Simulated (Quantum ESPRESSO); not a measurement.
CuPt:

```
Pt Cu
1.0
     1.36230    0.78652    4.24445
    -1.36230    0.78652    4.24445
     0.00000   -1.57305    4.24445
Pt Cu
1 1
Direct
  0.50000 0.50000 0.50000
  0.00000 0.00000 0.00000
```

The cell comes from a database or a generator and needn't be the stable form of this composition.

| Property | Result |
| --- | --- |
| Program | Quantum ESPRESSO 7.5 |
| Task | relaxation of cell and atoms |
| Functional | PBEsol |
| Dispersion | D4 |
| Potentials or basis | GBRV 1.5 PBEsol |
| Cutoff | 762 eV |
| Density cutoff | 6095 eV |
| k mesh | 8 × 8 × 8 |
| Occupations | fermi-dirac, width 0.05 eV |
| Spin | no spin polarisation |

At the start: pressure -7.9 GPa; volume 13.64 Å³/atom.

How do energy, volume and symmetry change on relaxing?

Over 3 steps the energy falls by 11.0 meV/atom and the volume is 13.16 Å³/atom (-3.5 %); space group R-3m (No. 166, to 0.05 Å).

Step by step:
| step | energy change (eV) | largest force (eV/Å) | pressure (GPa) | volume (Å³) |
| --- | --- | --- | --- | --- |
| 1 | 0.0000 | 0.0000 | -7.95 | 27.29 |
| 2 | -0.0148 | 0.0000 | -4.81 | 26.89 |
| 3 | -0.0221 | 0.0000 | 0.06 | 26.32 |

Final structure:
```
Pt Cu
1.0
     1.34607    0.77715    4.19403
    -1.34607    0.77715    4.19403
     0.00000   -1.55431    4.19403
Pt Cu
1 1
Direct
  0.50000 0.50000 0.50000
  0.00000 0.00000 0.00000
```

Caveat: the k mesh is coarse; pairwise dispersion overbinds metals, which lowers pressure and volume.

The PBEsol+D4 cell relaxation behind this (2 atoms in its input) needed 6.6 min (wall time) on 2 MPI ranks of Intel Xeon at 2.5 GHz (Skylake/Cascade Lake). The host was shared, so the time is rough.
